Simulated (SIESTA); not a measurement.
Set up this calculation in SIESTA 5.4.2, as an ASE script.

```yaml
Task: density of states
Functional: PBE
Potentials_or_basis: PseudoDojo 0.4 standard (PBE files)
Basis: DZP (energy shift 0.002 Ry)
Grid_cutoff: 800 Ry
Energy_shift: 0.002 Ry
k_mesh: 7 × 7 × 4
Occupations: fermi-dirac, width 0.05 eV
Spin: collinear spin, ferromagnetic start
Starting_moments: "[1.0, 1.0, 0.0, 0.0] μB"
broadening_eV: 0.05 eV
window_from_eV: -15 eV
window_to_eV: 10 eV
energy_points: 201
k_mesh_for_the_DOS: 11 × 11 × 6
```

NiS:

```xyz
4
Lattice="3.4250 0.0000 0.0000 -1.7125 2.9661 0.0000 0.0000 0.0000 5.3400" Properties=species:S:1:pos:R:3 pbc="T T T"
Ni    0.0000    0.0000    2.6700
Ni    0.0000    0.0000    0.0000
S     1.7125    0.9887    4.0050
S     0.0000    1.9774    1.3350
```

These files were run (other wordings do the same):

run.py

```python
from ase import Atoms
from ase.calculators.siesta import Siesta
from ase.units import Ry, GPa

atoms = Atoms(
    ['Ni', 'Ni', 'S', 'S'],
    cell=[
        [3.425, 0.0, 0.0],
        [-1.7125, 2.966137008, 0.0],
        [0.0, 0.0, 5.34],
    ],
    scaled_positions=[
        [0.0, 0.0, 0.5],
        [0.0, 0.0, 0.0],
        [0.6666666667, 0.3333333333, 0.75],
        [0.3333333333, 0.6666666667, 0.25],
    ],
    pbc=True,
)

fdf = {
    'SCFMustConverge': False,
    'DM.InitSpin': ['  1   1.000', '  2   1.000', '  3   0.000', '  4   0.000'],
    'OccupationFunction': 'FD',
    'ElectronicTemperature': '0.05 eV',
    'MaxSCFIterations': '200',
    'SCF.Mixer.Method': 'Pulay',
    'SCF.Mixer.Weight': '0.1',
    'SCF.Mixer.History': '10',
    'SCF.DM.Tolerance': '5.0e-05',
    'SCF.H.Tolerance': '1.0e-03 eV',
    'WriteForces': 'true',
    'Charge.Mulliken': 'end',
    'ProjectedDensityOfStates': ['EF -15.0 10.0 0.05 201 eV'],
    'PDOS.kgrid.MonkhorstPack': [' 11   0   0  0.0', '  0  11   0  0.0', '  0   0   6  0.0'],
}
calc = Siesta(
    label="NiS",
    command="siesta < PREFIX.fdf > PREFIX.out",
    pseudo_path="pseudos",
    pseudo_qualifier="",
    xc=('GGA', 'PBE'),
    basis_set="DZP",
    mesh_cutoff=800 * Ry,
    energy_shift=0.002 * Ry,
    kpts=[7, 7, 4],
    spin="collinear",
    fdf_arguments=fdf,
)
atoms.calc = calc

print(f"energy = {atoms.get_potential_energy():.6f} eV")
free = atoms.get_potential_energy(force_consistent=True)
print(f"free energy = {free:.6f} eV")
print("forces (eV/A):")
print(atoms.get_forces(apply_constraint=False).round(6))
print("stress (GPa, Voigt order, tension positive):", (atoms.get_stress() / GPa).round(4))
```

Potentials or basis: PseudoDojo 0.4 standard (PBE files), DZP (energy shift 0.002 Ry).

The run is started by

```sh
$ python run.py
```

Results of the run:

```json
{
  "Pressure": "-1.1 GPa",
  "Band gap on the k mesh": "none (metal or under the smearing width)",
  "Net moment": "0.00 μB per cell"
}
```

Caveat: semicore shells carry a single zeta, which can move pressures by several GPa and volumes by a few percent; the basis of atomic orbitals isn't converged, which shifts pressures, moduli and gaps.

Run time: 2.6 min on 1 thread of Arm Neoverse V1 (shared host), peak memory 0.37 GiB.
